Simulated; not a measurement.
# ZnSO₄, space group F-43m: a scan of the Hubbard U

Computed with an electronic-structure code through its Python package.

Notebook, run cell by cell (the value of a cell's last expression is shown):

In [1]:
```python
import dft as az
import numpy as np
import pandas as pd
```

In [2]:
```python
def count_gap(report):
    # lowest empty less highest filled band, counting bands; zero where they overlap
    return max(report.get("gap_by_band_count_ev") or 0.0, 0.0)
```

In [3]:
```python
znso4 = (
    az.Lattice.of([0.0, 3.872804, 3.872804], [3.872804, 0.0, 3.872804], [3.872804, 3.872804, 0.0])
    .atom("Zn", [0.25, 0.25, 0.25])
    .atom("S", [0.0, 0.0, 0.0])
    .atom("O", [0.67512, 0.108293, 0.108293])
    .atom("O", [0.108293, 0.108293, 0.67512])
    .atom("O", [0.108293, 0.108293, 0.108293])
    .atom("O", [0.108293, 0.67512, 0.108293])
)
```

In [4]:
```python
model = (
    znso4.calculation()
    .functional("pbesol", dispersion="d4")
    .kpoints(4, 4, 4, center="gamma")
    .basis(450)
    .occupations(az.OccupationsMethod.FIXED)
    .band_table()
)
rows = []
for u in [0.0, 2.0, 4.0, 6.0]:
    rep = model.hubbard("Zn", "d", u_eff=u).run(threads=1, backend="cpu").report
    shell = rep["hubbard"]["n_scf"]
    rows.append((u, count_gap(rep), sum(shell) / len(shell), rep["n_iterations"]))
print(pd.DataFrame(rows, columns=["U_eff eV", "gap by band count eV", "Zn d occupation (projector)", "iterations"]).round(4).to_string(index=False))
print("eigenvalues of the first occupation matrix at the last U, by spin:")
for channel in rep["hubbard"]["n_eig"][0]:
    print("  ", " ".join(f"{n:.3f}" for n in channel))
```
```text
DeckWarning: the atoms were moved onto the symmetric positions of the space group found under crystal.symmetry.tolerance 1.0e-5 (fractional; no operation is sought that the atoms, as they stand in a [...]
 U_eff eV  gap by band count eV  Zn d occupation (projector)  iterations
      0.0                4.7159                       9.9654           9
      2.0                4.7202                       9.9689           9
      4.0                4.7239                       9.9718           9
      6.0                4.7271                       9.9743           9
eigenvalues of the first occupation matrix at the last U, by spin:
   0.996 0.996 0.996 0.999 0.999
```

From U = 0 to 6 eV the gap on the mesh goes from 4.72 eV to 4.73 eV.

Notes:
- Semilocal gaps usually lie well under measured ones.
- Under fixed occupations the level called the Fermi level is the highest filled one on the SCF mesh; off the mesh a filled band can lie a little above it.
- This cell is a computed structure, which may not be the phase found in nature.
- Levels are Kohn-Sham eigenvalues on this mesh.
- Warnings are shown shortened and without file and line.
- Shell occupations and the effect of U depend on the projectors; a run with no .spin step is spin-unpolarised, and each U may end in a state that isn't the lowest.
- Timing: 14 s on 1 thread of Intel(R) Xeon(R) Processor @ 2.30GHz, on a shared host, peak memory 0.56 GiB.
